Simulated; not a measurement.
**An inverse problem**

Cell vectors (Å):

```
0.0000 2.5562 2.5562
2.5562 0.0000 2.5562
2.5562 2.5562 0.0000
```

| atom | a | b | c |
| --- | --- | --- | --- |
| Li | 0.0000 | 0.0000 | 0.0000 |
| X | 0.5000 | 0.5000 | 0.5000 |

Theory: r²SCAN, all-electron LAPW, scalar-relativistic. k mesh 8×8×8, strains of ±0.003, fixed occupations.

Elastic constants of a crystal by Kohn-Sham DFT: slopes of the stress over finite engineering strains of the given cell, Voigt indices, Cartesian axes as in the cell vectors.

```tsv
index	elastic (GPa)
11	60.7
12	21.8
44	27.5
```

**Question.** All X atoms are one element. Which one was computed?

**Answer.** Cl; the crystal is LiCl (Fm-3m).

Timing: the r2SCAN elastic-constant run behind this (2 atoms in its input) needed 62 s on one thread of Arm Neoverse V1, with a peak memory of 0.35 GiB. The host was shared, and the program was a development build.
